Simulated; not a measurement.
## Does relaxation matter for the field gradients of K2ZnP4H8O16?

Start: a computed structure from the Materials Project (it need not be an observed phase), taken as it stands.

Space group P-1 (No. 2); a = 6.9173, b = 7.4354, c = 7.6086 Å, α = 81.01°, β = 73.96°, γ = 83.55°.

| site | Wyckoff | site symmetry | x | y | z |
| --- | --- | --- | --- | --- | --- |
| K | 2i | 1 | 0.1078 | 0.7352 | 0.2974 |
| Zn | 1h | -1 | 0.5000 | 0.5000 | 0.5000 |
| H4 | 2i | 1 | 0.0480 | 0.2745 | 0.0750 |
| H5 | 2i | 1 | 0.2488 | 0.0455 | 0.4654 |
| H6 | 2i | 1 | 0.3913 | 0.1892 | 0.7155 |
| H7 | 2i | 1 | 0.3768 | 0.3318 | 0.8553 |
| P12 | 2i | 1 | 0.3202 | 0.2735 | 0.2445 |
| P13 | 2i | 1 | 0.2525 | 0.8126 | 0.7567 |
| O16 | 2i | 1 | 0.2340 | 0.3517 | 0.0835 |
| O17 | 2i | 1 | 0.2331 | 0.0818 | 0.3324 |
| O18 | 2i | 1 | 0.2905 | 0.3933 | 0.3951 |
| O19 | 2i | 1 | 0.2585 | 0.0115 | 0.6674 |
| O20 | 2i | 1 | 0.0743 | 0.7881 | 0.9371 |
| O21 | 2i | 1 | 0.2572 | 0.6744 | 0.6292 |
| O22 | 2i | 1 | 0.5583 | 0.2312 | 0.1508 |
| O23 | 2i | 1 | 0.5446 | 0.7046 | 0.2661 |

One atom of each set is listed.

Computed with an electronic-structure code: DFT, PBE, plane waves and PAW, scalar-relativistic, 420 eV cutoff, Γ-centred 4×3×3 k-points, Fermi–Dirac smearing 0.02 eV.

The largest force at the start is 0.18 eV/Å. Relaxing the ions at fixed cell moves them by 0.076 Å at most (atom 7, H) and 0.049 Å rms.

| site | moved (Å) | first shell before | first shell after | V_zz before (10²¹ V/m²) | η before |
| --- | --- | --- | --- | --- | --- |
| K | 0.074 | 10 O at 2.78–3.54 Å; also 3 O at 3.95–4.05 Å | 10 O at 2.77–3.51 Å; also 2 O at 3.93–4.01 Å | -1.61 | 0.37 |
| Zn | 0.000 | 6 O at 2.11–2.13 Å | 6 O at 2.11–2.14 Å | -0.88 | 0.36 |
| H5 | 0.065 | 1 O at 1.04 Å | 1 O at 1.04 Å | 1.91 | 0.17 |
| H7 | 0.076 | 1 O at 0.99 Å | 1 O at 0.99 Å | 3.11 | 0.13 |
| P12 | 0.011 | 4 O at 1.52–1.62 Å | 4 O at 1.52–1.62 Å | 5.04 | 0.98 |
| P13 | 0.017 | 4 O at 1.51–1.63 Å | 4 O at 1.51–1.63 Å | 5.25 | 0.75 |
| O16 | 0.066 | 1 P at 1.52 Å; also 2 H at 1.49–1.76 Å | 1 P at 1.52 Å; also 2 H at 1.47–1.75 Å | 8.63 | 0.27 |
| O18 | 0.056 | 1 P at 1.52 Å, 1 Zn at 2.11 Å, angle 131° | 1 P at 1.52 Å, 1 Zn at 2.11 Å, angle 132° | 8.75 | 0.35 |
| O20 | 0.027 | 1 H at 1.04 Å, 1 P at 1.57 Å, angle 115° | 1 H at 1.04 Å, 1 P at 1.57 Å, angle 114° | 11.50 | 0.83 |
| O21 | 0.030 | 1 P at 1.51 Å, 1 Zn at 2.11 Å, angle 130° | 1 P at 1.51 Å, 1 Zn at 2.11 Å, angle 130° | 8.88 | 0.49 |
| O23 | 0.055 | 2 H at 0.99 Å, 1 Zn at 2.13 Å | 2 H at 0.99 Å, 1 Zn at 2.14 Å | -12.81 | 0.75 |

Task: What are V_zz and η after the relaxation?

Result: 

```tsv
site	V_zz after	η after	change of V_zz
K	-1.66	0.58	-0.05
Zn	-0.53	0.71	+0.35
H5	1.80	0.17	-0.11
H7	3.14	0.13	+0.03
P12	5.11	0.96	+0.07
P13	5.12	0.67	-0.13
O16	8.69	0.28	+0.06
O18	8.87	0.33	+0.12
O20	11.15	0.88	-0.35
O21	9.01	0.49	+0.13
O23	-12.70	0.71	+0.11
```

The largest change of V_zz is on O20, from 11.50 to 11.15. In per cent, |V_zz| changes by +3 on K, -39 on Zn, -6 to +1 on H, -3 to +1 on P, -3 to +2 on O (all sites that start above 0.5). Where |V_zz| stays above 0.1, η moves most on Zn, from 0.36 to 0.71. The table leaves out 5 of the 16 sites, with |V_zz| up to 13.01; their tensors move by 0.39 at most along any direction. The statements above cover all sites.

The lattice is static: at room temperature water may turn and average the couplings of its hydrogen.

Of two timed runs behind this (inputs of 31 atoms), the shorter took 63 s of wall time and the longer 5.4 min, on one thread of Intel Xeon Platinum 8375C (Ice Lake). Launch command: `dft run input.yaml --threads 1 --pin off --max-ram 3072MiB --backend cpu --events-out ev --progress --plain --runs-dir out`. The hosts were shared with other jobs. The program was a development build.
